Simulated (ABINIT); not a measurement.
# SnSeS (P3m1) in ABINIT: a series of runs

Aim: see how the results for SnSeS move with the level of theory and the settings. Levels: LDA, PBEsol, r2SCAN. Tasks: band structure.

Everything below comes from runs of ABINIT 10.8.3 (patched build). Logs are shortened: lines on timing, memory, paths and dates and some standing lists are left out, and cuts for length are marked. The log counts tension as positive stress, the text compression.

**1. The structure**

It takes space group P3m1 (No. 156, trigonal). Conventional cell: a = 3.760 Å, b = 3.760 Å, c = 6.364 Å, α = 90.00°, β = 90.00°, γ = 120.00°. Sn (site symmetry 3m) has 3 S at 2.61 Å and 3 Se at 2.69 Å as nearest neighbours. Se (site symmetry 3m) is surrounded by 3 Sn at 2.69 Å. Around S (site symmetry 3m) lie 3 Sn at 2.61 Å.

The cell comes from a database or a generator and needn't be the stable form of this composition.

**2. Band structure, LDA**

Contents of run.abi:

```
ndtset 2

pp_dirpath "./"
pseudos "Sn.LDA_PW-JTH.xml, Se.LDA_PW-JTH.xml, S.LDA_PW-JTH.xml"

acell 3.76020271 3.76020271 6.36402501 Angstrom
rprim
     1.0000000000     0.0000000000     0.0000000000
    -0.5000000000     0.8660254038     0.0000000000
     0.0000000000     0.0000000000     1.0000000000
ntypat 3
znucl 50 34 16
natom 3
typat 1 2 3
xred
     0.3333333333     0.6666666667     0.0076460600
     0.0000000000     0.0000000000     0.7577104000
     0.6666666667     0.3333333333     0.2346445400

ecut 22.0
pawecutdg 44.0

ixc 7

occopt 3
tsmear 0.05 eV

nstep 100

iomode 3
prtwf 0
prteig 0
prtebands 0
enunit 1
prtden1 1

kptopt1 1
ngkpt1 8 8 4
nshiftk1 1
shiftk1 0.0 0.0 0.0
nband1 17
tolvrs1 1.0e-9

iscf2 -2
getden2 1
nband2 23
nbdbuf2 4
tolwfr2 1.0e-11
kptopt2 -7
ndivsm2 6
prteig2 1
kptbounds2
     0.0000000000     0.0000000000     0.0000000000
     0.5000000000     0.0000000000     0.0000000000
     0.3333333333     0.3333333333     0.0000000000
     0.0000000000     0.0000000000     0.0000000000
     0.0000000000     0.0000000000     0.5000000000
     0.5000000000     0.0000000000     0.5000000000
     0.3333333333     0.3333333333     0.5000000000
     0.0000000000     0.0000000000     0.5000000000
```

Potentials or basis: JTH PAW LDA v2.0.

Run with:

```console
$ abinit run.abi > log 2>&1
```

run.abo:

```text
.Version 10.8.3 of ABINIT
 DATASET    1 : space group P3 m 1 (#156); Bravais hP (primitive hexag.)
================================================================================
 Values of the parameters that define the memory need for DATASET  1.
     intxc =       0    ionmov =       0      iscf =      17    lmnmax =      18
     lnmax =       6     mgfft =      54  mpssoang =       3    mqgrid =    3592
     natom =       3  nloc_mem =       2    nspden =       1   nspinor =       1
    nsppol =       1      nsym =       6    n1xccc =       1    ntypat =       3
    occopt =       3   xclevel =       1
       mpw =        2616          nfft =       48600          nkpt =          35
 PAW method is used; the additional fine FFT grid is defined by:
   mgfftf=        72    nfftf =    145800
================================================================================
================================================================================

 DATASET    2 : space group P3 m 1 (#156); Bravais hP (primitive hexag.)
================================================================================
 Values of the parameters that define the memory need for DATASET  2.
     intxc =       0    ionmov =       0      iscf =      -2    lmnmax =      18
     lnmax =       6     mgfft =      54  mpssoang =       3    mqgrid =    3592
     natom =       3  nloc_mem =       2    nspden =       1   nspinor =       1
    nsppol =       1      nsym =       6    n1xccc =       1    ntypat =       3
    occopt =       3   xclevel =       1
       mpw =        2619          nfft =       48600          nkpt =          73
 PAW method is used; the additional fine FFT grid is defined by:
   mgfftf=        72    nfftf =    145800
================================================================================
================================================================================

--------------------------------------------------------------------------------
------------- Echo of variables that govern the present computation ------------
--------------------------------------------------------------------------------
 -outvars: echo values of preprocessed input variables --------
            acell      7.1057532998E+00  7.1057532998E+00  1.2026264327E+01 Bohr
              amu      1.18710000E+02  7.89600000E+01  3.20660000E+01
             ecut      2.20000000E+01 Hartree
           enunit           1
           getden1          0
           getden2          1
             iscf1         17
             iscf2         -2
                       outvar_i_n : Printing only first  50 k-points.
              ixc           7
           jdtset        1    2
                       outvar_i_n : Printing only first  50 k-points.
           kptopt1          1
           kptopt2         -7
         kptrlatt        8    0    0      0    8    0      0    0    4
          kptrlen1     4.81050573E+01
          kptrlen2     3.00000000E+01
            natom           3
            nband1         17
            nband2         23
           nbdbuf1          0
           nbdbuf2          4
           ndtset           2
           ndivsm1          0
           ndivsm2          6
            ngfft          30      30      54
          ngfftdg          45      45      72
             nkpt1         35
             nkpt2         73
            nstep         100
             nsym           6
           ntypat           3
           occopt           3
        pawecutdg      4.40000000E+01 Hartree
        prtebands           0
           prteig1          0
           prteig2          1
            prtwf           0
            rprim      1.0000000000E+00  0.0000000000E+00  0.0000000000E+00
                      -5.0000000000E-01  8.6602540380E-01  0.0000000000E+00
                       0.0000000000E+00  0.0000000000E+00  1.0000000000E+00
           shiftk1     0.00000000E+00  0.00000000E+00  0.00000000E+00
           shiftk2     5.00000000E-01  5.00000000E-01  5.00000000E-01
          spgroup         156
           tolvrs1     1.00000000E-09
           tolvrs2     0.00000000E+00
           tolwfr1     0.00000000E+00
           tolwfr2     1.00000000E-11
           tsmear      1.83746611E-03 Hartree
            typat      1  2  3
           useylm           1
                       outvars : Printing only first  50 k-points.
[... 277 lines left out ...]
  4.45E-12  4.57E-12  7.48E-12  3.83E-12  5.61E-12  6.44E-12  6.53E-12  3.00E-12
  6.31E-12  5.82E-12  2.84E-12  2.91E-12  7.57E-12  4.93E-12  9.47E-12  2.47E-12
[... 559 lines left out ...]
  5.98E-12  8.53E-12  7.41E-12  9.34E-12  3.09E-12  6.90E-12  7.28E-12  7.04E-12
  7.50E-12  7.81E-12  8.35E-12  4.63E-12  3.92E-12  5.25E-07  3.86E-06
 -6.8843E-01 -6.8837E-01 -6.8711E-01 -6.8643E-01 -6.8641E-01 -4.1614E-01
 -3.6354E-01 -1.0573E-01  1.7053E-02  4.5351E-02  4.7789E-02  7.9560E-02
  8.3702E-02  1.6667E-01  2.0416E-01  2.5419E-01  2.5555E-01  3.7953E-01
  3.9610E-01  4.0578E-01  4.1232E-01  4.8485E-01  5.0089E-01
 Non-SCF case, kpt   73 (  0.00000  0.00000  0.50000), residuals and eigenvalues=
  4.91E-12  6.77E-12  6.21E-12  7.74E-12  8.42E-12  6.08E-12  4.57E-12  2.48E-12
  9.05E-12  7.50E-12  7.29E-12  5.15E-12  2.78E-12  2.25E-12  8.52E-12  4.58E-12
  5.45E-12  7.77E-12  3.63E-12  7.02E-12  3.72E-11  1.80E-07  4.14E-05
 -6.8840E-01 -6.8840E-01 -6.8713E-01 -6.8641E-01 -6.8641E-01 -4.1678E-01
 -3.6402E-01 -1.0525E-01  1.6736E-02  4.9283E-02  4.9283E-02  8.3995E-02
  8.3995E-02  1.6484E-01  1.9940E-01  2.5372E-01  2.5372E-01  3.8673E-01
  3.9996E-01  4.0434E-01  4.0434E-01  4.8338E-01  5.0219E-01

--- !ResultsGS
iteration_state: {dtset: 2, }
comment   : Summary of ground state results
lattice_vectors:
- [  7.1057533,   0.0000000,   0.0000000, ]
- [ -3.5528766,   6.1537629,   0.0000000, ]
- [  0.0000000,   0.0000000,  12.0262643, ]
lattice_lengths: [   7.10575,    7.10575,   12.02626, ]
lattice_angles: [ 90.000,  90.000, 120.000, ] # degrees, (23, 13, 12)
lattice_volume:   5.2587391E+02
convergence: {deltae:  0.000E+00, res2:  0.000E+00, residm:  9.998E-12, diffor:  0.000E+00, }
etotal    :  -8.99462610E+01
entropy   :   0.00000000E+00
fermie    :   1.00380525E-01
cartesian_stress_tensor: null
pressure_GPa: null
xred      :
- [  3.3333E-01,   6.6667E-01,   7.6461E-03, Sn]
- [ -3.3333E-11,   3.3333E-11,   7.5771E-01, Se]
- [  6.6667E-01,   3.3333E-01,   2.3464E-01,  S]
cartesian_forces: null
force_length_stats: {min: null, max: null, mean: null, }
...

 Integrated electronic density in atomic spheres:
 ------------------------------------------------
 Atom  Sphere_radius  Integrated_density
    1        2.51086         11.91282166
    2        2.21132          3.93786434
    3        1.90380          3.51212505

================================================================================

 ----iterations are completed or convergence reached----

 Mean square residual over all n,k,spin=   61.741E-13; max=  99.981E-13
 reduced coordinates (array xred) for    3 atoms
       0.333333333300      0.666666666700      0.007646060000
      -0.000000000033      0.000000000033      0.757710400000
       0.666666666633      0.333333333367      0.234644540000

 cartesian coordinates (angstrom) at end:
    1     -0.00000000018801     2.17095404697362     0.04865971706796
    2     -0.00000000018801     0.00000000010855     4.82208793593710
    3      1.88010135481199     1.08547702354108     1.49328372101995
 length scales=  7.105753299796  7.105753299796 12.026264327328 bohr
              =  3.760202710000  3.760202710000  6.364025010000 angstroms
 Eigenvalues (   eV  ) for nkpt=  73  k points:
 kpt#   1, nband= 23, wtk=  1.00000, kpt=  0.0000  0.0000  0.0000 (reduced coord)
 -18.73233  -18.73233  -18.69775  -18.67813  -18.67813  -11.43665   -9.70611   -3.49267
   1.35722    1.35722    1.96659    2.23674    2.23674    3.40871    5.40582    7.05938
   7.05938   10.19618   11.37333   11.37333   11.62840   12.95226   13.34339
 kpt#   2, nband= 23, wtk=  1.00000, kpt=  0.0417  0.0000  0.0000 (reduced coord)
 -18.73315  -18.73150  -18.69715  -18.67871  -18.67809  -11.41868   -9.69359   -3.49092
   1.17883    1.30901    1.94194    2.12109    2.24510    3.57896    5.53851    6.98385
   7.09925   10.28422   11.14041   11.40125   11.62623   12.75882   13.24745
 kpt#   3, nband= 23, wtk=  1.00000, kpt=  0.0833  0.0000  0.0000 (reduced coord)
 -18.73566  -18.72912  -18.69536  -18.68032  -18.67793  -11.36504   -9.65676   -3.48823
   0.75472    1.17957    1.71321    2.01836    2.25983    3.93827    5.84826    6.83107
   7.21170   10.48680   10.69872   11.47720   11.56779   12.32950   13.08690
 kpt#   4, nband= 23, wtk=  1.00000, kpt=  0.1250  0.0000  0.0000 (reduced coord)
 -18.73991  -18.72549  -18.69262  -18.68253  -18.67750  -11.27649   -9.59797   -3.49266
   0.23953    0.99892    1.31435    2.00195    2.26421    4.29289    6.07566    6.85218
   7.37636   10.16993   10.79900   11.37439   11.58260   12.01990   13.04470
 kpt#   5, nband= 23, wtk=  1.00000, kpt=  0.1667  0.0000  0.0000 (reduced coord)
[... 261 lines left out ...]
   0.41704    0.68439    0.91754    1.64628    2.15098    4.68945    6.17275    7.15065
   7.39870    9.55403   10.74206   11.24353   11.38020   13.24494   13.71799
 kpt#  71, nband= 23, wtk=  1.00000, kpt=  0.0476  0.0476  0.5000 (reduced coord)
 -18.73549  -18.72931  -18.69534  -18.68031  -18.67794  -11.27152   -9.85368   -2.91887
   0.47910    0.97018    1.16116    1.89769    2.23815    4.63338    5.85370    6.98574
   7.11425    9.93476   10.76902   11.15887   11.33901   13.26142   13.64213
 kpt#  72, nband= 23, wtk=  1.00000, kpt=  0.0238  0.0238  0.5000 (reduced coord)
 -18.73313  -18.73153  -18.69711  -18.67871  -18.67811  -11.32372   -9.89243   -2.87709
   0.46403    1.23407    1.30042    2.16493    2.27764    4.53543    5.55535    6.91679
   6.95391   10.32762   10.77851   11.04184   11.21978   13.19333   13.62991
 kpt#  73, nband= 23, wtk=  1.00000, kpt=  0.0000  0.0000  0.5000 (reduced coord)
 -18.73233  -18.73233  -18.69770  -18.67814  -18.67814  -11.34120   -9.90558   -2.86404
   0.45540    1.34106    1.34106    2.28561    2.28561    4.48563    5.42592    6.90417
   6.90417   10.52356   10.88336   11.00260   11.00260   13.15345   13.66520

== END DATASET(S) ==============================================================
================================================================================

 -outvars: echo values of variables after computation  --------
            acell      7.1057532998E+00  7.1057532998E+00  1.2026264327E+01 Bohr
           etotal1    -8.9946261045E+01
            fcart1     1.2631291432E-29  7.2926795082E-30 -4.9534907426E-04
                      -6.3156457159E-30 -3.6463397541E-30  1.5065671288E-03
                      -6.3156457159E-30 -3.6463397541E-30 -1.0112180546E-03
            rprim      1.0000000000E+00  0.0000000000E+00  0.0000000000E+00
                      -5.0000000000E-01  8.6602540380E-01  0.0000000000E+00
                       0.0000000000E+00  0.0000000000E+00  1.0000000000E+00
           strten1     8.6768484178E-05  8.6768483978E-05  6.3895143921E-05
                       0.0000000000E+00  0.0000000000E+00  0.0000000000E+00
           xangst     -1.8801013452E-10  2.1709540470E+00  4.8659717068E-02
                      -1.8801015106E-10  1.0854722928E-10  4.8220879359E+00
                       1.8801013548E+00  1.0854770235E+00  1.4932837210E+00
             xred      3.3333333330E-01  6.6666666670E-01  7.6460600000E-03
                      -3.3333410106E-11  3.3333188062E-11  7.5771040000E-01
                       6.6666666663E-01  3.3333333337E-01  2.3464454000E-01
 Calculation completed.
```

Run time: 1.8 min. Hardware: 1 thread of Arm Neoverse V2, shared host; peak memory 0.16 GiB.

Results:

```
Free energy                                           : -2447.5625 eV
Pressure                                              : -2.3 GPa
Largest force                                         : 0.077 eV/Å
Band gap on the k mesh                                : 0.84 eV, indirect (least direct gap 1.17 eV)
Band gap along the path                               : 0.84 eV, indirect (least direct gap 1.17 eV)
Valence electrons inside the program's atomic spheres : Sn 11.91; Se 3.94; S 3.51
```

Forces on the atoms (eV/Å):
```
Sn   0.000  0.000 -0.025
Se   0.000  0.000  0.077
S    0.000  0.000 -0.052
```

Levels at the corners of the path, in eV from the valence-band top:
```tsv
point	band 9	band 10	band 11	band 12	band 13	band 14	band 15	band 16	band 17	band 18
Γ	-0.93	-0.93	-0.32	-0.05	-0.05	1.12	3.12	4.77	4.77	7.91
M	-4.42	-2.64	-2.55	-0.98	-0.31	1.09	3.91	5.64	5.70	6.80
K	-3.78	-3.53	-3.29	-1.35	-1.19	1.62	6.22	6.33	6.75	7.78
Γ	-0.93	-0.93	-0.32	-0.05	-0.05	1.12	3.12	4.77	4.77	7.91
A	-1.83	-0.94	-0.94	0.00	0.00	2.20	3.14	4.62	4.62	8.24
L	-4.69	-2.47	-2.03	-0.74	-0.52	0.84	4.23	5.00	5.92	6.24
H	-4.08	-3.86	-3.51	-0.61	-0.45	2.34	4.85	4.90	6.42	7.99
A	-1.83	-0.94	-0.94	0.00	0.00	2.20	3.14	4.62	4.62	8.24
```

Caveat: spin-orbit coupling is left out, which moves the levels of the heavy elements.

**3. Band structure, PBEsol**

Changes to run.abi since step 2:

```diff
@@ -3,3 +3,3 @@
 pp_dirpath "./"
-pseudos "Sn.LDA_PW-JTH.xml, Se.LDA_PW-JTH.xml, S.LDA_PW-JTH.xml"
+pseudos "Sn.GGA_PBE-JTH.xml, Se.GGA_PBE-JTH.xml, S.GGA_PBE-JTH.xml"
 
@@ -21,4 +21,5 @@
 pawecutdg 44.0
+pawxcdev 0
 
-ixc 7
+ixc -116133
```

Potentials or basis: JTH PAW PBE v2.0.

Run with:

```console
$ abinit run.abi > log 2>&1
```

Run time: 1.9 min. Hardware: 1 thread of Arm Neoverse V2, shared host; peak memory 0.18 GiB.

The run converged. Its results:

| Property | Result |
| --- | --- |
| Free energy | -2439.2147 eV |
| Pressure | -0.7 GPa |
| Largest force | 0.054 eV/Å |
| Band gap on the k mesh | 0.92 eV, indirect (least direct gap 1.31 eV) |
| Band gap along the path | 0.92 eV, indirect (least direct gap 1.31 eV) |
| Valence electrons inside the program's atomic spheres | Sn 11.89; Se 3.93; S 3.51 |

Forces in eV/Å, atoms in the order of the input:
```
Sn   0.000  0.000 -0.001
Se   0.000  0.000 -0.052
S    0.000  0.000  0.054
```

Stress tensor (GPa, compression positive):
```
-0.99  0.00  0.00
 0.00 -0.99  0.00
 0.00  0.00 -0.18
```

Levels at the corners of the path, in eV from the valence-band top:
| point | band 10 | band 11 | band 12 | band 13 | band 14 | band 15 | band 16 | band 17 |
| --- | --- | --- | --- | --- | --- | --- | --- | --- |
| Γ | -0.93 | -0.32 | -0.05 | -0.05 | 1.26 | 3.18 | 4.83 | 4.83 |
| M | -2.64 | -2.55 | -0.97 | -0.32 | 1.15 | 3.99 | 5.65 | 5.76 |
| K | -3.55 | -3.29 | -1.34 | -1.18 | 1.71 | 6.28 | 6.39 | 6.83 |
| Γ | -0.93 | -0.32 | -0.05 | -0.05 | 1.26 | 3.18 | 4.83 | 4.83 |
| A | -0.95 | -0.95 | 0.00 | 0.00 | 2.29 | 3.21 | 4.68 | 4.68 |
| L | -2.47 | -2.04 | -0.74 | -0.52 | 0.92 | 4.30 | 5.08 | 5.89 |
| H | -3.87 | -3.51 | -0.62 | -0.46 | 2.41 | 4.92 | 4.98 | 6.52 |
| A | -0.95 | -0.95 | 0.00 | 0.00 | 2.29 | 3.21 | 4.68 | 4.68 |

Caveat: the PAW data sets were made with another functional, which shifts forces and pressure a little; spin-orbit coupling is left out, which moves the levels of the heavy elements; this functional lacks dispersion, which binds the layers, so the pressure and a relaxed spacing across them are unreliable.

**4. Band structure, r2SCAN**

Changes to run.abi since step 3:

```diff
@@ -19,7 +19,8 @@
 
-ecut 22.0
-pawecutdg 44.0
+ecut 26.0
+pawecutdg 48.0
+
+ixc -497498
+usekden 1
 pawxcdev 0
-
-ixc -116133
 
@@ -36,2 +37,3 @@
 prtden1 1
+prtkden1 1
 
@@ -42,3 +44,3 @@
 nband1 17
-tolvrs1 1.0e-9
+tolvrs1 1.0e-7
 
@@ -46,2 +48,3 @@
 getden2 1
+getkden2 1
 nband2 23
```

Run with:

```console
$ abinit run.abi > log 2>&1
```

It took 8.6 min on 1 thread of Arm Neoverse V2, shared host; peak memory 0.24 GiB.

The run converged. Its results:

- Free energy: -1566.1905 eV
- Pressure: -0.1 GPa
- Largest force: 0.016 eV/Å
- Band gap on the k mesh: 1.28 eV, indirect (least direct gap 1.74 eV)
- Band gap along the path: 1.28 eV, indirect (least direct gap 1.81 eV)
- Valence electrons inside the program's atomic spheres: Sn 11.83; Se 3.96; S 3.54

Forces on the atoms (eV/Å):
```
Sn   0.000  0.000 -0.016
Se   0.000  0.000  0.016
S    0.000  0.000  0.001
```

Levels at the corners of the path, in eV from the valence-band top:
```csv
point,band 11,band 12,band 13,band 14,band 15,band 16
Γ,-0.33,-0.05,-0.05,1.77,3.83,5.33
M,-2.61,-0.94,-0.33,1.49,4.60,6.26
K,-3.33,-1.34,-1.17,2.06,6.89,7.02
Γ,-0.33,-0.05,-0.05,1.77,3.83,5.33
A,-0.99,0.00,0.00,2.75,3.86,5.18
L,-2.03,-0.74,-0.53,1.28,4.89,5.64
H,-3.55,-0.62,-0.47,2.77,5.53,5.59
A,-0.99,0.00,0.00,2.75,3.86,5.18
```

Caveat: totals of a meta-GGA on PAW files have another zero than those of a GGA; the PAW data sets were made with another functional, which shifts forces and pressure a little; spin-orbit coupling is left out, which moves the levels of the heavy elements.

**5. Summary**

```tsv
level	potentials or basis	cutoff (eV)	fine-grid cutoff	gap on the mesh (eV)	pressure (GPa)	largest force (eV/Å)
LDA	JTH PAW LDA v2.0	599	1197.3 eV	0.84	-2.3	0.08
PBEsol	JTH PAW PBE v2.0	599	1197.3 eV	0.92	-0.7	0.05
r2SCAN	JTH PAW PBE v2.0	707	1306.15 eV	1.28	-0.1	0.02
```

Alike in all rows: task band structure; no spin polarisation; cell as given; k mesh 8 × 8 × 4; smearing fermi-dirac 0.05 eV.

Caveats: spin-orbit coupling is left out, which moves the levels of the heavy elements; the PAW data sets were made with another functional, which shifts forces and pressure a little (some runs); this functional lacks dispersion, which binds the layers, so the pressure and a relaxed spacing across them are unreliable (some runs); totals of a meta-GGA on PAW files have another zero than those of a GGA (some runs).

Total energies depend on the potentials used, so only differences within one code and one set of settings carry meaning.
